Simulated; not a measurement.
**La2O3: 139La NMR of the central transition**

Cell: a Materials Project structure (computed, not necessarily an observed phase), taken as it stands.

Space group C2/m (No. 12); a = 14.7637, b = 3.7981, c = 9.2243 Å, β = 100.30°.

```csv
site,Wyckoff,site symmetry,x,y,z
La1,4i,m,0.3096,0.0000,0.8617
La2,4i,m,0.6345,0.0000,0.4925
La4,4i,m,0.0330,0.0000,0.8120
O7,4i,m,0.2003,0.0000,0.6273
O8,4i,m,0.1281,0.0000,0.2863
O9,4i,m,0.5258,0.0000,0.6566
O10,4i,m,0.1759,0.0000,0.9749
O15,2b,2/m,0.5000,0.0000,0.0000
```

One atom of each set is listed; the run and its k-mesh use a cell of 15 atoms with edges of 7.62, 7.62, 9.22 Å.

All values are calculated (DFT, r2SCAN, plane waves and PAW (field gradients read without the response of the frozen cores, which leaves them typically 4 to 6 % off), scalar-relativistic, 500 eV cutoff, Γ-centred 6×6×3 k-points, Fermi–Dirac smearing 0.02 eV), not measured.

139La has I = 7/2 and Q = 206.0 mb (Pyykkö 2018); at 18.8 T its Larmor frequency is ν₀ = 113.9 MHz (from the bare nuclear moment; shielding lowers the observed one by a per cent or two). Only the quadrupole interaction is simulated: positions count from each site's isotropic chemical shift, and shift anisotropy, dipolar and J coupling are left out.

Q: Give C_Q, η, the quadrupolar product P_Q = |C_Q|(1 + η²/3)^½, the second-order isotropic shift and the breadth of the pattern (static powder) for each La site.

A: 

| site | first shell | C_Q (MHz) | η | P_Q (MHz) | δ_QIS (ppm) | breadth (kHz) |
| --- | --- | --- | --- | --- | --- | --- |
| La1 | 7 O at 2.39–2.87 Å | 47.3 | 0.46 | 49.0 | -471 | 370 |
| La2 | 7 O at 2.38–2.85 Å | 23.6 | 0.50 | 24.6 | -119 | 94.2 |
| La4 | 6 O at 2.36–2.67 Å | 99.0 | 0.75 | 108 | -2284 | 1920 |

δ_QIS = −(ν_Q²/30ν₀²)[I(I+1) − 3/4](1 + η²/3) × 10⁶ ppm with ν_Q = 3|C_Q|/[2I(2I−1)]; it falls as 1/B₀² in ppm, and the breadth as 1/B₀ in kHz.

Without spin–orbit coupling (the program notes it for La) the gradients can shift by some per cent, and by up to a factor of two, as the program warns.

The run behind this (15 atoms in its input) took 81 s of wall time on one thread of Intel Xeon Platinum 8488C (Sapphire Rapids), with a peak memory of 1.4 GiB. Command: `dft run input.yaml --threads 1 --pin off --max-ram 3072MiB --backend cpu --events-out ev --progress --plain --runs-dir out`. The host was shared, so the time is rough. The program was a development build.
